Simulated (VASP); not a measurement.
# CaP2Pd2 (I4/mmm) in VASP: notebook, part 2 of 2

VASP 6.6.1. The steps go on from the part before.

### 3 Single point, PBE

Input file run.py:

```python
from ase.calculators.vasp import Vasp
from ase.dft.bandgap import bandgap
from ase.io import read

atoms = read('CaP2Pd2.cif')
calc = Vasp(
    directory='calc',
    xc='pbe',
    pp='PBE',
    setups='recommended',
    prec='Accurate',
    encut=520,
    ediff=1e-07,
    ismear=0,
    sigma=0.02,
    lreal=False,
    lasph=True,
    nelm=60,
    algo='Fast',
    isif=2,
    lwave=False,
    lcharg=False,
    kpts=[9, 9, 9],
    gamma=True,
    nbands=28,
)
atoms.calc = calc

print('energy (eV):', atoms.get_potential_energy())
print('free energy (eV):', atoms.get_potential_energy(force_consistent=True))
print('forces (eV/A):')
print(atoms.get_forces())
print('stress (eV/A^3, Voigt):', atoms.get_stress())
print('Fermi level (eV):', calc.get_fermi_level())
gap, top, bottom = bandgap(calc)
print('band gap (eV):', gap, 'from (spin, k, band)', top, 'to', bottom)
```

Input file CaP2Pd2.cif:

```cif
data_CaP2Pd2
_cell_length_a 5.65812824
_cell_length_b 5.65812824
_cell_length_c 5.65812824
_cell_angle_alpha 136.91259758
_cell_angle_beta 136.91259758
_cell_angle_gamma 62.57255634
_space_group_name_H-M_alt 'P1'
_space_group_name_Hall 'P 1'
_space_group_IT_number 1
loop_
_space_group_symop_operation_xyz
'x,y,z'
loop_
_atom_site_label
_atom_site_type_symbol
_atom_site_symmetry_multiplicity
_atom_site_Wyckoff_symbol
_atom_site_fract_x
_atom_site_fract_y
_atom_site_fract_z
_atom_site_occupancy
Pd1 Pd 1 a 0.2500000000 0.7500000000 0.5000000000 1
Pd2 Pd 1 a 0.7500000000 0.2500000000 0.5000000000 1
Ca1 Ca 1 a 0.0000000000 0.0000000000 0.0000000000 1
P1 P 1 a 0.3881013200 0.3881013200 0.0000000000 1
P2 P 1 a 0.6118986800 0.6118986800 0.0000000000 1
```

Potentials or basis: VASP PAW PBE potentials, release 64 (Pd, Ca_sv, P).

Run with:

```console
> python run.py
```

Log:

```text
energy (eV): -27.39951592
free energy (eV): -27.39967189
forces (eV/A):
[[ 0.          0.          0.        ]
 [-0.          0.         -0.        ]
 [ 0.          0.          0.        ]
 [-0.05695847 -0.03461261  0.        ]
 [ 0.05695847  0.03461261  0.        ]]
stress (eV/A^3, Voigt): [-0.01285615 -0.01152935 -0.01075253 -0.         -0.         -0.00127833]
Fermi level (eV): 8.36073479
band gap (eV): 0.0 from (spin, k, band) (None, None, None) to (None, None, None)
```

OUTCAR:

```text
ENCUT = 520.000000
   EDIFF = 1.00e-07
   GGA = PE
   PREC = Accurate
   ISIF = 2
   ISMEAR = 0
   NELM = 60
   LASPH = .TRUE.
   LREAL = .FALSE.

 ion  position               nearest neighbor table
   1  0.250  0.750  0.500-   5 2.47   4 2.47   5 2.47   4 2.47   2 2.94   2 2.94   2 2.94   2 2.94
                             3 3.19   3 3.19   3 3.19   3 3.19
   2  0.750  0.250  0.500-   4 2.47   5 2.47   4 2.47   5 2.47   1 2.94   1 2.94   1 2.94   1 2.94
                             3 3.19   3 3.19   3 3.19   3 3.19
   3  0.000  0.000  0.000-   1 3.19   2 3.19   1 3.19   2 3.19   2 3.19   1 3.19   2 3.19   1 3.19

   4  0.388  0.388  0.000-   5 2.16   2 2.47   1 2.47   2 2.47   1 2.47
   5  0.612  0.612  0.000-   4 2.16   1 2.47   2 2.47   1 2.47   2 2.47

  LATTYP: Found a body centered tetragonal cell.
 ALAT       =     4.1554513397
 C/A-ratio  =     2.3272280617

  Lattice vectors:

 A1 = (   5.6581282400,   0.0000000000,   0.0000000000)
 A2 = (   2.6062752061,   5.0221255192,   0.0000000000)
 A3 = (  -4.1322017229,  -2.5110627595,   2.9383478213)

Analysis of symmetry for initial positions (statically):
=====================================================================
 Subroutine PRICEL returns:
 Original cell was already a primitive cell.

 Routine SETGRP: Setting up the symmetry group for a
 body centered tetragonal supercell.

 Subroutine GETGRP returns: Found 16 space group operations
 (whereof 16 operations were pure point group operations)
 out of a pool of 16 trial point group operations.

The static configuration has the point symmetry D_4h.

Analysis of symmetry for dynamics (positions and initial velocities):
=====================================================================
 Subroutine PRICEL returns:
 Original cell was already a primitive cell.

 Routine SETGRP: Setting up the symmetry group for a
 body centered tetragonal supercell.

 Subroutine GETGRP returns: Found 16 space group operations
 (whereof 16 operations were pure point group operations)
 out of a pool of 16 trial point group operations.

The dynamic configuration has the point symmetry D_4h.

 Subroutine INISYM returns: Found 16 space group operations
 (whereof 16 operations are pure point group operations),
 and found     1 'primitive' translations

----------------------------------------------------------------------------------------

                                     Primitive cell

[... 99 lines left out ...]
   NSW    =      0    number of steps for IOM
   IBRION =     -1    ionic relax: 0-MD 1-quasi-New 2-CG
   NFREE  =      0    steps in history (QN), initial steepest desc. (CG)
   ISIF   =      2    stress and relaxation
   ISYM   =      2    0-nonsym 1-usesym 2-fastsym
   POTIM  = 0.5000    time-step for ionic-motion
   TEBEG  =    0.0;   TEEND  =   0.0 temperature during run
   PSTRESS=    0.0 pullay stress
   NELECT =      40.0000    total number of electrons
   NUPDOWN=      -1.0000    fix difference up-down
   EMIN   =  10.00;   EMAX   =-10.00  energy-range for DOS
   EFERMI =   0.00;   METHOD = LEGACY
   ISMEAR =     0;   SIGMA  =   0.02  broadening in eV -4-tet -1-fermi 0-gaus
   EFERMI_NEDOS =   21; number of points for ismear=-14 and -15
   IALGO  =     68    algorithm
   IMIX   =      4    mixing-type and parameters
     AMIX     =   0.40;   BMIX     =  1.00
     AMIX_MAG =   1.60;   BMIX_MAG =  1.00
  volume/ion in A,a.u.               =      16.70       112.69
  Fermi-wavevector in a.u.,A,eV,Ry     =   1.280974  2.420690 22.325723  1.640894
  Thomas-Fermi vector in A             =   2.413371
   LORBIT       =      0    0 simple, 1 ext, 2 COOP (PROOUT), +10 PAW based schemes
   GGA     = PE    functional components
   LHFCALC =     F    Hartree Fock is set to
   AEXX    =    0.0000 exact exchange contribution
   IVDW    =     0    specifies the selected vdW correction
   LEPSILON=     F    determine dielectric tensor
   LRPA    =     F    only Hartree local field effects (RPA)
 non-spin polarized calculation
 RMM-DIIS sequential band-by-band and
 Gauss-broadening in eV      SIGMA  =   0.02
  energy-cutoff  :      520.00
  volume of cell :       83.50
 maximum number of plane-waves:      2267
 NGX is ok and might be reduce to    42
   NGX = 21   NGY = 21   NGZ = 21

 number of electron      40.0000000 magnetization

 Free energy of the ion-electron system (eV)
  ---------------------------------------------------
  ext. energy  EPLUGINS =         0.00000000
  ---------------------------------------------------
  free energy    TOTEN  =       -27.39967189 eV

  energy without entropy =      -27.39935996  energy(sigma->0) =      -27.39951592

 E-fermi :   8.3607     XC(G=0): -11.3851

 val. band max:        8.3501693431   @ k =  -0.3333   0.3333   0.1111
 cond. band min:       8.3627499244   @ k =  -0.1111  -0.3333   0.1111
 fundamental gap:      0.0125805813
 Fermi energy:         8.3607347916

 k-point     1 :       0.0000    0.0000    0.0000
  band No.  band energies     occupation
      1     -32.3979      2.00000
      2     -13.4507      2.00000
      3     -13.4463      2.00000
      4     -13.4463      2.00000
      5      -5.0693      2.00000
      6      -1.5712      2.00000
[... 733 lines left out ...]
     27      13.1647      0.00000
     28      13.6068      0.00000

 [... further k-points ...]

------------------------ aborting loop because EDIFF is reached ----------------------------------------

  FORCE on cell =-STRESS in cart. coord.  units (eV):
  Direction    XX          YY          ZZ          XY          YZ          ZX
  --------------------------------------------------------------------------------------
  -------------------------------------------------------------------------------------
  Total        1.0734317      0.9626494      0.8977884      0.1067352      0.0000000      0.0000000
  in kB       20.5978298     18.4720538     17.2274508      2.0481172      0.0000000      0.0000000
  external PRESSURE =      18.7657782 kB  Pullay stress =       0.0000000 kB

 VOLUME and BASIS-vectors are now :
 -----------------------------------------------------------------------------
  energy-cutoff  :      520.00
  volume of cell :       83.50
      direct lattice vectors                 reciprocal lattice vectors
     5.658128240  0.000000000  0.000000000     0.176736892 -0.091719129  0.170163653
     2.606275206  5.022125519  0.000000000     0.000000000  0.199118878  0.170163653
    -4.132201723 -2.511062760  2.938347821     0.000000000  0.000000000  0.340327307

 POSITION                                       TOTAL-FORCE (eV/Angst)
 -----------------------------------------------------------------------------------
      1.30314      2.51106      1.46917         0.000000      0.000000      0.000000
      2.82906      0.00000      1.46917        -0.000000      0.000000     -0.000000
      0.00000      0.00000      0.00000         0.000000      0.000000      0.000000
      3.20743      1.94909      0.00000        -0.056958     -0.034613      0.000000
      5.05698      3.07303      0.00000         0.056958      0.034613      0.000000
 -----------------------------------------------------------------------------------
    total drift:                                0.000000     -0.000000     -0.000000

  FREE ENERGIE OF THE ION-ELECTRON SYSTEM (eV)
  ---------------------------------------------------
  free  energy   TOTEN  =       -27.3996718911 eV

  energy  without entropy=      -27.3993599574  energy(sigma->0) =      -27.39951592
```

INCAR:

```text
ENCUT = 520.000000
SIGMA = 0.020000
EDIFF = 1.00e-07
ALGO = Fast
GGA = PE
PREC = Accurate
ISIF = 2
ISMEAR = 0
NBANDS = 28
NELM = 60
LASPH = .TRUE.
LCHARG = .FALSE.
LWAVE = .FALSE.
LREAL = .FALSE.
```

It took 11 min on 1 thread of Intel Xeon Platinum 8488C (Sapphire Rapids), shared host; peak memory 0.36 GiB.

Results:

* Free energy: -27.3997 eV
* Pressure: 1.9 GPa
* Largest force: 0.067 eV/Å
* Band gap on the k mesh: none (metal or under the smearing width)

Forces in eV/Å, atoms in the order of the input:
```
Pd   0.000  0.000  0.000
Pd   0.000  0.000  0.000
Ca   0.000  0.000  0.000
P   -0.057 -0.035  0.000
P    0.057  0.035  0.000
```

Stress tensor (GPa, compression positive):
```
2.06 0.20 0.00
0.20 1.85 0.00
0.00 0.00 1.72
```
